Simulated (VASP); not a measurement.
# BaTiO3 (Pm-3m) in VASP: notebook

The runs below take BaTiO3 through single point, with PBE.

Program: VASP 6.6.1. These are calculated values, not measurements. Logs are shortened: lines on timing, memory, paths and dates and some standing lists are left out, and cuts for length are marked.

## 1. The crystal as given

Symmetry: Pm-3m, No. 221, cubic system. The conventional cell has a = 4.006 Å, b = 4.006 Å, c = 4.006 Å, α = 90.00°, β = 90.00°, γ = 90.00°. Ba (site symmetry m-3m) has 12 O at 2.83 Å as nearest neighbours. Ti (site symmetry m-3m) has 6 O at 2.00 Å as nearest neighbours. Around O (site symmetry 4/mmm) lie 2 Ti at 2.00 Å.

## 2. Single point, PBE

INCAR reads:

```
PREC = Accurate
ENCUT = 460
EDIFF = 1E-6
ISMEAR = 0
SIGMA = 0.05
LREAL = F
LASPH = T
NELM = 100
ALGO = Normal
ISIF = 2
LWAVE = F
LCHARG = F
GGA = PE
NBANDS = 28
ADDGRID = F
```

KPOINTS reads:

```
regular mesh
0
Gamma
  4 4 4
```

POSCAR reads:

```
BaTiO3
1.0
    4.0060000000      0.0000000000      0.0000000000
    0.0000000000      4.0060000000      0.0000000000
    0.0000000000      0.0000000000      4.0060000000
Ba Ti O
1 1 3
Direct
    0.5000000000      0.5000000000      0.5000000000
    0.0000000000      0.0000000000      0.0000000000
    0.0000000000      0.0000000000      0.5000000000
    0.0000000000      0.5000000000      0.0000000000
    0.5000000000      0.0000000000      0.0000000000
```

Potentials or basis: VASP PAW PBE potentials, release 64 (Ba_sv, Ti_sv, O).

On the command line:

```bash
cat potpaw_PBE.64/Ba_sv/POTCAR potpaw_PBE.64/Ti_sv/POTCAR potpaw_PBE.64/O/POTCAR > POTCAR
mpirun -np 1 vasp_std > vasp.out
```

OUTCAR:

```text
PREC = Accurate
   ENCUT = 460
   EDIFF = 1E-6
   ISMEAR = 0
   LREAL = F
   LASPH = T
   NELM = 100
   ISIF = 2
   GGA = PE

 Found     10 irreducible k-points:

 Following reciprocal coordinates:
            Coordinates               Weight
  0.000000  0.000000  0.000000      1.000000
  0.250000  0.000000  0.000000      6.000000
  0.500000  0.000000  0.000000      3.000000
  0.250000  0.250000  0.000000     12.000000
  0.500000  0.250000  0.000000     12.000000
  0.500000  0.500000  0.000000      3.000000
   k-points           NKPTS =     10   k-points in BZ     NKDIM =     10   number of bands    NBANDS=     28
   number of dos      NEDOS =    301   number of ions     NIONS =      5
   total plane-waves  NPLWV =  21952
   dimension x,y,z NGX =    28 NGY =   28 NGZ =   28
   dimension x,y,z NGXF=    56 NGYF=   56 NGZF=   56
   ions per type =               1   1   3
   NGX,Y,Z   is equivalent  to a cutoff of  11.62, 11.62, 11.62 a.u.
   NGXF,Y,Z  is equivalent  to a cutoff of  23.24, 23.24, 23.24 a.u.
 SYSTEM =  unknown system
   PREC   = accura    normal or accurate (medium, high low for compatibility)
   ISTART =      0    job   : 0-new  1-cont  2-samecut
   ICHARG =      2    charge: 1-file 2-atom 10-const
   ISPIN  =      1    spin polarized calculation?
   LNONCOLLINEAR =      F non collinear calculations
   LSORBIT =      F    spin-orbit coupling
   LASPH  =      T    aspherical Exc in radial PAW
   ENCUT  =  460.0 eV  33.81 Ry    5.81 a.u.   7.01  7.01  7.01*2*pi/ulx,y,z
   NELM   =    100;   NELMIN=  2; NELMDL= -5     # of ELM steps
   EDIFF  = 0.1E-05   stopping-criterion for ELM
   LREAL  =      F    real-space projection
   EDIFFG = 0.1E-04   stopping-criterion for IOM
   NSW    =      0    number of steps for IOM
   IBRION =     -1    ionic relax: 0-MD 1-quasi-New 2-CG
   NFREE  =      0    steps in history (QN), initial steepest desc. (CG)
   ISIF   =      2    stress and relaxation
   ISYM   =      2    0-nonsym 1-usesym 2-fastsym
   POTIM  = 0.5000    time-step for ionic-motion
   TEBEG  =    0.0;   TEEND  =   0.0 temperature during run
   PSTRESS=    0.0 pullay stress
   NELECT =      40.0000    total number of electrons
   NUPDOWN=      -1.0000    fix difference up-down
   EMIN   =  10.00;   EMAX   =-10.00  energy-range for DOS
   EFERMI =   0.00;   METHOD = LEGACY
   ISMEAR =     0;   SIGMA  =   0.05  broadening in eV -4-tet -1-fermi 0-gaus
   EFERMI_NEDOS =   21; number of points for ismear=-14 and -15
   IALGO  =     38    algorithm
   IMIX   =      4    mixing-type and parameters
     AMIX     =   0.40;   BMIX     =  1.00
     AMIX_MAG =   1.60;   BMIX_MAG =  1.00
  volume/ion in A,a.u.               =      12.86        86.77
  Fermi-wavevector in a.u.,A,eV,Ry     =   1.397603  2.641087 26.576187  1.953295
  Thomas-Fermi vector in A             =   2.520843
   LORBIT       =      0    0 simple, 1 ext, 2 COOP (PROOUT), +10 PAW based schemes
   GGA     = PE    functional components
   LHFCALC =     F    Hartree Fock is set to
   AEXX    =    0.0000 exact exchange contribution
   IVDW    =     0    specifies the selected vdW correction
   LEPSILON=     F    determine dielectric tensor
   LRPA    =     F    only Hartree local field effects (RPA)
 non-spin polarized calculation
 Gauss-broadening in eV      SIGMA  =   0.05
  energy-cutoff  :      460.00
  volume of cell :       64.29
 maximum number of plane-waves:      1472
   NGX = 15   NGY = 15   NGZ = 15

 number of electron      40.0000032 magnetization

 Free energy of the ion-electron system (eV)
  ---------------------------------------------------
  ext. energy  EPLUGINS =         0.00000000
  ---------------------------------------------------
  free energy    TOTEN  =       -39.96199465 eV

  energy without entropy =      -39.96199465  energy(sigma->0) =      -39.96199465

 E-fermi :   4.1290     XC(G=0): -11.2461

 val. band max:        3.8167945772   @ k =   0.5000   0.5000   0.5000
 cond. band min:       5.5396931601   @ k =   0.0000   0.0000   0.0000
 fundamental gap:      1.7228985829
 Fermi energy:         4.1290418524

 k-point     1 :       0.0000    0.0000    0.0000
  band No.  band energies     occupation
      1     -52.8548      2.00000
      2     -29.0646      2.00000
      3     -29.0646      2.00000
      4     -29.0646      2.00000
      5     -21.0049      2.00000
      6     -13.0685      2.00000
[... 20 lines left out ...]
     27       8.8633      0.00000
     28      11.1693      0.00000

 k-point     2 :       0.2500    0.0000    0.0000
  band No.  band energies     occupation
      1     -52.8544      2.00000
      2     -29.0904      2.00000
      3     -29.0636      2.00000
      4     -29.0636      2.00000
      5     -20.9468      2.00000
      6     -13.1385      2.00000
[... 20 lines left out ...]
     27       9.9806      0.00000
     28      12.1724      0.00000

 k-point     3 :       0.5000    0.0000    0.0000
  band No.  band energies     occupation
      1     -52.8538      2.00000
      2     -29.1159      2.00000
      3     -29.0626      2.00000
      4     -29.0626      2.00000
      5     -20.8871      2.00000
      6     -13.2911      2.00000
[... 20 lines left out ...]
     27      11.4006      0.00000
     28      12.0029      0.00000

 k-point     4 :       0.2500    0.2500    0.0000
  band No.  band energies     occupation
      1     -52.8538      2.00000
      2     -29.0895      2.00000
      3     -29.0887      2.00000
      4     -29.0626      2.00000
      5     -20.8987      2.00000
      6     -13.0327      2.00000
[... 20 lines left out ...]
     27      11.0670      0.00000
     28      12.3780      0.00000

 k-point     5 :       0.5000    0.2500    0.0000
  band No.  band energies     occupation
      1     -52.8533      2.00000
      2     -29.1143      2.00000
      3     -29.0877      2.00000
      4     -29.0617      2.00000
      5     -20.8495      2.00000
      6     -13.0320      2.00000
[... 20 lines left out ...]
     27      12.3885      0.00000
     28      12.5390      0.00000

 k-point     6 :       0.5000    0.5000    0.0000
  band No.  band energies     occupation
      1     -52.8528      2.00000
      2     -29.1126      2.00000
      3     -29.1126      2.00000
      4     -29.0608      2.00000
      5     -20.8112      2.00000
      6     -12.7106      2.00000
[... 20 lines left out ...]
     27      12.0195      0.00000
     28      13.6698      0.00000

 [... further k-points ...]
[... 5 lines left out ...]
  --------------------------------------------------------------------------------------
  -------------------------------------------------------------------------------------
  Total        1.0691975      1.0691975      1.0691975      0.0000000     -0.0000000      0.0000000
  in kB       26.6462237     26.6462237     26.6462237      0.0000000     -0.0000000      0.0000000
  external PRESSURE =      26.6462237 kB  Pullay stress =       0.0000000 kB

 VOLUME and BASIS-vectors are now :
 -----------------------------------------------------------------------------
  energy-cutoff  :      460.00
  volume of cell :       64.29
      direct lattice vectors                 reciprocal lattice vectors
     4.006000000  0.000000000  0.000000000     0.249625562  0.000000000  0.000000000
     0.000000000  4.006000000  0.000000000     0.000000000  0.249625562  0.000000000
     0.000000000  0.000000000  4.006000000     0.000000000  0.000000000  0.249625562

 POSITION                                       TOTAL-FORCE (eV/Angst)
 -----------------------------------------------------------------------------------
      2.00300      2.00300      2.00300         0.000000      0.000000      0.000000
      0.00000      0.00000      0.00000         0.000000      0.000000      0.000000
      0.00000      0.00000      2.00300         0.000000      0.000000      0.000000
      0.00000      2.00300      0.00000         0.000000      0.000000      0.000000
      2.00300      0.00000      0.00000         0.000000      0.000000      0.000000
 -----------------------------------------------------------------------------------
    total drift:                               -0.000000      0.000000     -0.000000

  FREE ENERGIE OF THE ION-ELECTRON SYSTEM (eV)
  ---------------------------------------------------
  free  energy   TOTEN  =       -39.9619946496 eV

  energy  without entropy=      -39.9619946496  energy(sigma->0) =      -39.96199465
```

Wall time 9 s (1 thread of Intel Xeon 6975P-C (Granite Rapids), shared host); peak memory 0.16 GiB.

These settings aren't checked as converged: the numbers below hold their error.

Results:

```
Free energy            : -39.9620 eV
Pressure               : 2.7 GPa
Band gap on the k mesh : 1.72 eV, indirect (least direct gap 1.87 eV)
```

Caveat: the cutoff is under 1.25 times the usual one of these potentials, so pressure, stress and relaxed cells hold a basis-set (Pulay) error; spin-orbit coupling is left out, which moves the levels of the heavy elements.

## 3. Single point, PBE

INCAR, as its differences from that of step 2:

```diff
@@ -2,3 +2,3 @@
 ENCUT = 460
-EDIFF = 1E-6
+EDIFF = 1E-7
 ISMEAR = 0
@@ -6,3 +6,3 @@
 LREAL = F
-LASPH = T
+LASPH = F
 NELM = 100
```

KPOINTS is that of step 2.

POSCAR is that of step 2.

Potentials or basis: VASP PAW PBE potentials, release 64 (Ba_sv, Ti_sv, O).

On the command line:

```bash
cat potpaw_PBE.64/Ba_sv/POTCAR potpaw_PBE.64/Ti_sv/POTCAR potpaw_PBE.64/O/POTCAR > POTCAR
mpirun -np 1 vasp_std > vasp.out
```

Run time: 7.6 s. Hardware: 1 thread of Intel Xeon 6975P-C (Granite Rapids), shared host; peak memory 0.16 GiB.

These settings aren't checked as converged: the numbers below hold their error.

What came out:

| Item | Value |
| --- | --- |
| Free energy | -39.9613 eV |
| Pressure | 2.7 GPa |
| Band gap on the k mesh | 1.72 eV, indirect (least direct gap 1.87 eV) |

Caveat: the cutoff is under 1.25 times the usual one of these potentials, so pressure, stress and relaxed cells hold a basis-set (Pulay) error; spin-orbit coupling is left out, which moves the levels of the heavy elements.

## 4. Single point, PBE

INCAR, as its differences from that of step 3:

```diff
@@ -1,3 +1,3 @@
 PREC = Accurate
-ENCUT = 460
+ENCUT = 220
 EDIFF = 1E-7
@@ -6,3 +6,3 @@
 LREAL = F
-LASPH = F
+LASPH = T
 NELM = 100
```

KPOINTS reads:

```
regular mesh
0
Gamma
  6 6 6
```

POSCAR is that of step 3.

Potentials or basis: VASP PAW PBE potentials, release 64 (Ba_sv, Ti_sv, O).

On the command line:

```bash
cat potpaw_PBE.64/Ba_sv/POTCAR potpaw_PBE.64/Ti_sv/POTCAR potpaw_PBE.64/O/POTCAR > POTCAR
mpirun -np 1 vasp_std > vasp.out
```

OUTCAR:

```text
PREC = Accurate
   ENCUT = 220
   EDIFF = 1E-7
   ISMEAR = 0
   LREAL = F
   LASPH = T
   NELM = 100
   ISIF = 2
   GGA = PE

 Found     20 irreducible k-points:

 Following reciprocal coordinates:
            Coordinates               Weight
  0.000000  0.000000  0.000000      1.000000
  0.166667  0.000000  0.000000      6.000000
  0.333333  0.000000  0.000000      6.000000
  0.500000  0.000000  0.000000      3.000000
  0.166667  0.166667  0.000000     12.000000
  0.333333  0.166667  0.000000     24.000000
   k-points           NKPTS =     20   k-points in BZ     NKDIM =     20   number of bands    NBANDS=     28
   number of dos      NEDOS =    301   number of ions     NIONS =      5
   total plane-waves  NPLWV =   8000
   dimension x,y,z NGX =    20 NGY =   20 NGZ =   20
   dimension x,y,z NGXF=    40 NGYF=   40 NGZF=   40
   ions per type =               1   1   3
   NGX,Y,Z   is equivalent  to a cutoff of   8.30,  8.30,  8.30 a.u.
   NGXF,Y,Z  is equivalent  to a cutoff of  16.60, 16.60, 16.60 a.u.
 SYSTEM =  unknown system
   PREC   = accura    normal or accurate (medium, high low for compatibility)
   ISTART =      0    job   : 0-new  1-cont  2-samecut
   ICHARG =      2    charge: 1-file 2-atom 10-const
   ISPIN  =      1    spin polarized calculation?
   LNONCOLLINEAR =      F non collinear calculations
   LSORBIT =      F    spin-orbit coupling
   LASPH  =      T    aspherical Exc in radial PAW
   ENCUT  =  220.0 eV  16.17 Ry    4.02 a.u.   4.84  4.84  4.84*2*pi/ulx,y,z
   NELM   =    100;   NELMIN=  2; NELMDL= -5     # of ELM steps
   EDIFF  = 0.1E-06   stopping-criterion for ELM
   LREAL  =      F    real-space projection
   EDIFFG = 0.1E-05   stopping-criterion for IOM
   NSW    =      0    number of steps for IOM
   IBRION =     -1    ionic relax: 0-MD 1-quasi-New 2-CG
   NFREE  =      0    steps in history (QN), initial steepest desc. (CG)
   ISIF   =      2    stress and relaxation
   ISYM   =      2    0-nonsym 1-usesym 2-fastsym
   POTIM  = 0.5000    time-step for ionic-motion
   TEBEG  =    0.0;   TEEND  =   0.0 temperature during run
   PSTRESS=    0.0 pullay stress
   NELECT =      40.0000    total number of electrons
   NUPDOWN=      -1.0000    fix difference up-down
   EMIN   =  10.00;   EMAX   =-10.00  energy-range for DOS
   EFERMI =   0.00;   METHOD = LEGACY
   ISMEAR =     0;   SIGMA  =   0.05  broadening in eV -4-tet -1-fermi 0-gaus
   EFERMI_NEDOS =   21; number of points for ismear=-14 and -15
   IALGO  =     38    algorithm
   IMIX   =      4    mixing-type and parameters
     AMIX     =   0.40;   BMIX     =  1.00
     AMIX_MAG =   1.60;   BMIX_MAG =  1.00
  volume/ion in A,a.u.               =      12.86        86.77
  Fermi-wavevector in a.u.,A,eV,Ry     =   1.397603  2.641087 26.576187  1.953295
  Thomas-Fermi vector in A             =   2.520843
   LORBIT       =      0    0 simple, 1 ext, 2 COOP (PROOUT), +10 PAW based schemes
   GGA     = PE    functional components
   LHFCALC =     F    Hartree Fock is set to
   AEXX    =    0.0000 exact exchange contribution
   IVDW    =     0    specifies the selected vdW correction
   LEPSILON=     F    determine dielectric tensor
   LRPA    =     F    only Hartree local field effects (RPA)
 non-spin polarized calculation
 Gauss-broadening in eV      SIGMA  =   0.05
  energy-cutoff  :      220.00
  volume of cell :       64.29
 maximum number of plane-waves:       487
 NGX is ok and might be reduce to    20
   NGX =  9   NGY =  9   NGZ =  9

 number of electron      40.0000267 magnetization

 Free energy of the ion-electron system (eV)
  ---------------------------------------------------
  ext. energy  EPLUGINS =         0.00000000
  ---------------------------------------------------
  free energy    TOTEN  =       -41.34895449 eV

  energy without entropy =      -41.34895449  energy(sigma->0) =      -41.34895449

 E-fermi :   4.0381     XC(G=0): -11.2700

 val. band max:        3.7162257354   @ k =   0.0000   0.0000   0.0000
 cond. band min:       5.5644619124   @ k =   0.0000   0.0000   0.0000
 fundamental gap:      1.8482361770
 Fermi energy:         4.0381017360

 k-point     1 :       0.0000    0.0000    0.0000
  band No.  band energies     occupation
      1     -52.9281      2.00000
      2     -29.1530      2.00000
      3     -29.1530      2.00000
      4     -29.1530      2.00000
      5     -20.9203      2.00000
      6     -13.8558      2.00000
[... 20 lines left out ...]
     27       8.8889      0.00000
     28      10.9926      0.00000
[... 125 lines left out ...]
 k-point     6 :       0.3333    0.1667    0.0000
  band No.  band energies     occupation
      1     -52.9304      2.00000
      2     -29.1924      2.00000
      3     -29.1643      2.00000
      4     -29.1507      2.00000
      5     -20.8028      2.00000
      6     -13.9169      2.00000
[... 20 lines left out ...]
     27      11.1836      0.00000
     28      12.5653      0.00000

 [... further k-points ...]
[... 5 lines left out ...]
  --------------------------------------------------------------------------------------
  -------------------------------------------------------------------------------------
  Total      -44.9067504    -44.9067504    -44.9067504      0.0000000     -0.0000000      0.0000000
  in kB    -1119.1527784  -1119.1527784  -1119.1527784      0.0000000     -0.0000000      0.0000000
  external PRESSURE =   -1119.1527784 kB  Pullay stress =       0.0000000 kB

 VOLUME and BASIS-vectors are now :
 -----------------------------------------------------------------------------
  energy-cutoff  :      220.00
  volume of cell :       64.29
      direct lattice vectors                 reciprocal lattice vectors
     4.006000000  0.000000000  0.000000000     0.249625562  0.000000000  0.000000000
     0.000000000  4.006000000  0.000000000     0.000000000  0.249625562  0.000000000
     0.000000000  0.000000000  4.006000000     0.000000000  0.000000000  0.249625562

 POSITION                                       TOTAL-FORCE (eV/Angst)
 -----------------------------------------------------------------------------------
      2.00300      2.00300      2.00300         0.000000      0.000000      0.000000
      0.00000      0.00000      0.00000         0.000000      0.000000      0.000000
      0.00000      0.00000      2.00300         0.000000      0.000000      0.000000
      0.00000      2.00300      0.00000         0.000000      0.000000      0.000000
      2.00300      0.00000      0.00000         0.000000      0.000000      0.000000
 -----------------------------------------------------------------------------------
    total drift:                               -0.000000      0.000000     -0.000000

  FREE ENERGIE OF THE ION-ELECTRON SYSTEM (eV)
  ---------------------------------------------------
  free  energy   TOTEN  =       -41.3489544916 eV

  energy  without entropy=      -41.3489544916  energy(sigma->0) =      -41.34895449
```

Wall time 7.5 s (1 thread of Intel Xeon 6975P-C (Granite Rapids), shared host); peak memory 0.13 GiB.

The run converged, but a check on its numbers failed (symmetry, net force, bounds or a known fault of this set-up), so they aren't taken as properties of the crystal.

Caveat: the cutoff lies under the usual one of these potentials, so the numbers hold a large basis-set error; the pressure on the cell as given is tens of GPa; spin-orbit coupling is left out, which moves the levels of the heavy elements.

## 5. Single point, PBE

INCAR, as its differences from that of step 4:

```diff
@@ -1,3 +1,3 @@
 PREC = Accurate
-ENCUT = 220
+ENCUT = 650
 EDIFF = 1E-7
```

KPOINTS reads:

```
regular mesh
0
Gamma
  4 4 4
```

POSCAR is that of step 4.

On the command line:

```bash
cat potpaw_PBE.64/Ba_sv/POTCAR potpaw_PBE.64/Ti_sv/POTCAR potpaw_PBE.64/O/POTCAR > POTCAR
mpirun -np 1 vasp_std > vasp.out
```

It took 17 s on 1 thread of Intel Xeon 6975P-C (Granite Rapids), shared host; peak memory 0.21 GiB.

The run converged, but some of its settings lie outside the range that counts as converged, so its numbers aren't taken as properties of the crystal.

What came out:

```
Free energy            : -39.9659 eV
Pressure               : 3.2 GPa
Band gap on the k mesh : 1.72 eV, indirect (least direct gap 1.87 eV)
```

Caveat: spin-orbit coupling is left out, which moves the levels of the heavy elements.

## 6. Single point, PBE

INCAR, as its differences from that of step 5:

```diff
@@ -1,3 +1,3 @@
 PREC = Accurate
-ENCUT = 650
+ENCUT = 340
 EDIFF = 1E-7
```

KPOINTS reads:

```
regular mesh
0
Gamma
  6 6 6
```

POSCAR is that of step 5.

Potentials or basis: VASP PAW PBE potentials, release 64 (Ba_sv, Ti_sv, O).

On the command line:

```bash
cat potpaw_PBE.64/Ba_sv/POTCAR potpaw_PBE.64/Ti_sv/POTCAR potpaw_PBE.64/O/POTCAR > POTCAR
mpirun -np 1 vasp_std > vasp.out
```

It took 9 s on 1 thread of Intel Xeon 6975P-C (Granite Rapids), shared host; peak memory 0.15 GiB.

The run converged, but a check on its numbers failed (symmetry, net force, bounds or a known fault of this set-up), so they aren't taken as properties of the crystal.

Caveat: the cutoff lies under the usual one of these potentials, so the numbers hold a large basis-set error; spin-orbit coupling is left out, which moves the levels of the heavy elements.

## 7. The reference run

An earlier run on the cell as given: functional PBEsol; potentials or basis VASP PAW PBE potentials, release 64 (Ba_sv, Ti_sv, O); cutoff 520 eV; k mesh 7 × 7 × 7; occupations fermi-dirac, width 0.05 eV; no spin polarisation.

* Pressure: -2.8 GPa
* Band gap on the k mesh: 1.76 eV, indirect (least direct gap 1.84 eV)
